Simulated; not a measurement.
## Pb: equation of state with PBE0

Pb:

```
CELL_PARAMETERS angstrom
3.48000 0.00000 0.00000
-1.74000 3.01377 0.00000
0.00000 0.00000 5.59000
ATOMIC_POSITIONS crystal
Pb 0.66667 0.33333 0.75000
Pb 0.33333 0.66667 0.25000
```

This isn't the form of Pb at room conditions, which is fcc.

* Program: an electronic-structure code
* Task: equation of state
* Functional: PBE0
* Potentials or basis: built-in PAW
* Cutoff: 420 eV
* Density cutoff: 1680 eV
* k mesh: 6 × 6 × 4
* Occupations: fermi-dirac, width 0.05 eV
* Spin: no spin polarisation

| Item | Value |
| --- | --- |
| Equilibrium volume | 31.05 Å³/atom (rough: see the caveat) |
| Bulk modulus at fixed shape and positions | 53 GPa (rough) |

Energy against volume, from the lowest point:
| volume (Å³/atom) | energy (meV/atom) |
| --- | --- |
| 27.555 | 68.26 |
| 28.141 | 46.80 |
| 28.727 | 30.02 |
| 29.314 | 16.43 |
| 29.900 | 7.14 |
| 30.486 | 1.80 |
| 31.073 | 0.00 |

All runs of the series together: 96 s on 2 threads of AMD EPYC 7R13 Processor (Zen 3) (shared host).

Caveat: the fit is doubtful: noisy points or a state that changes with volume; the minimum lies near or beyond the end of the volumes run; the cell was scaled at fixed shape and fractional positions, which overstates the stiffness of a crystal with free parameters, most of all of layers and chains; the PAW data sets were made with another functional, which shifts forces and pressure a little. The run has no spin-orbit coupling, so splittings on Pb are missing.
